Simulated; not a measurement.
# ScCuO2: further runs on the relaxed cell

One table from this session's results is given with a row withheld; the runs are named, their logs left out.

Method: DFT PBE+U, scalar-relativistic, plane waves, PAW.

## The system as given

It takes space group P6_3/mmc (No. 194, hexagonal). The conventional cell has a = 3.238 Å, b = 3.238 Å, c = 11.533 Å, α = 90.00°, β = 90.00°, γ = 120.00°. Sc (site symmetry -3m) is surrounded by 6 O at 2.13 Å. Around Cu (site symmetry -6m2) lie 2 O at 1.86 Å. Around O (site symmetry 3m) lie 1 Cu at 1.86 Å and 3 Sc at 2.13 Å.

Structure file:

```xyz
8
Lattice="3.2379 0.0000 0.0000 -1.6189 2.8041 0.0000 0.0000 0.0000 11.5331" Properties=species:S:1:pos:R:3 pbc="T T T"
Sc    0.0000    0.0000    5.7665
Sc    0.0000    0.0000    0.0000
Cu    0.0000    1.8694    2.8833
Cu    1.6189    0.9347    8.6498
O     0.0000    1.8694    1.0201
O     1.6189    0.9347    6.7867
O     0.0000    1.8694    4.7464
O     1.6189    0.9347   10.5130
```

It is the result of an earlier relaxation at this level (volume 13.09 Å³/atom; gap on the mesh: 2.90 eV).

Set-up of the first run:

Input file input.yaml:

```yaml
crystal:
  lattice:
    - [3.2051478874, 0.0, 0.0]
    - [-1.6025739437, 2.7757394934, 0.0]
    - [0.0, 0.0, 11.4165705812]
  atoms:
    - { symbol: Sc, position: [0.0, 0.0, 0.5] }
    - { symbol: Sc, position: [0.0, 0.0, 0.0] }
    - { symbol: Cu, position: [0.3333333333, 0.6666666667, 0.25] }
    - { symbol: Cu, position: [0.6666666667, 0.3333333333, 0.75] }
    - { symbol: O, position: [0.3333333333, 0.6666666667, 0.0884519661] }
    - { symbol: O, position: [0.6666666667, 0.3333333333, 0.5884519661] }
    - { symbol: O, position: [0.3333333333, 0.6666666667, 0.4115480339] }
    - { symbol: O, position: [0.6666666667, 0.3333333333, 0.9115480339] }
basis:
  ecutwfc: 420
kpoints:
  mp_grid: { grid: [9, 9, 2] }
hamiltonian:
  xc: pbe
  hubbard: { sites: [{ species: Cu, l: d, u_eff: 4.0 }] }
scf:
  occupations: { method: gaussian, width: 0.02 }
output:
  forces: true
  stress: true
  eigenvalues: true
relax:
  adjacent_minimum: "off"
  f_tol: 0.01
  max_steps: 30
  cell: { stress_tol: 0.1, fix: [volume] }
```

Run with:

```console
$ dft run input.yaml --threads 4 --pin off --max-ram 10240MiB --backend cpu --events-out ev --progress --plain --runs-dir out
```

Steps of the session up to this table: Volume × 0.97; Point at V/V0 = 1.03; The cell scaled to 0.94 of its volume; Point at V/V0 = 1.06; Point at V/V0 = 0.91; The cell scaled to 1.10 of its volume; Volume × 0.88.

One table of the session follows, with a row left open; its other results are not shown here.

It belongs to the step «Fit of the equation of state». 

| volume (Å³/atom) | energy above the lowest point (meV/atom) | pressure (GPa) | gap on the mesh (eV) |
| --- | --- | --- | --- |
| 11.518 | 92.5 | 20.94 | 2.94 |
| 11.911 | 49.3 | 14.48 | 3.00 |
| 12.303 | 20.8 | 8.93 | 3.00 |
| 12.696 | 4.9 | 4.14 | 2.95 |
| 13.089 | 0.0 | 0.01 | 2.90 |
| 13.481 | 4.4 | -3.55 | 2.84 |
| 13.874 | ? | ? | ? |
| 14.398 | 44.3 | -10.04 | 2.70 |

Q: Estimate the row for volume (Å³/atom) = 13.874 from the others.

Worked estimate for «energy above the lowest point (meV/atom)». A straight line through the neighbours (13.481, 4.4) and (14.398, 44.3) gives 4.4 + (44.3 − 4.4) × (13.874 − 13.481) / (14.398 − 13.481) = 21.5; a parabola fitted to 3 rows on both sides gives 16.4.

The run gave: energy above the lowest point (meV/atom): 17.0; pressure (GPa): -6.61; gap on the mesh (eV): 2.78. In «energy above the lowest point (meV/atom)» the line misses by +4.5 and the parabola by -0.6.

Limits of these values: The gap on the mesh goes from 2.94 eV at the smallest volume to 2.70 eV at the largest, through a peak of 3.00 eV between.

Wall-clock times with 8 atoms in the input, where recorded: PBE+U fixed-volume relaxation (7 runs), 7 to 12 s each; PBE+U cell relaxation, 16 s. They ran on 4 threads (processor not recorded). The times give a sense of scale, and aren't a controlled comparison. The program was a development build.
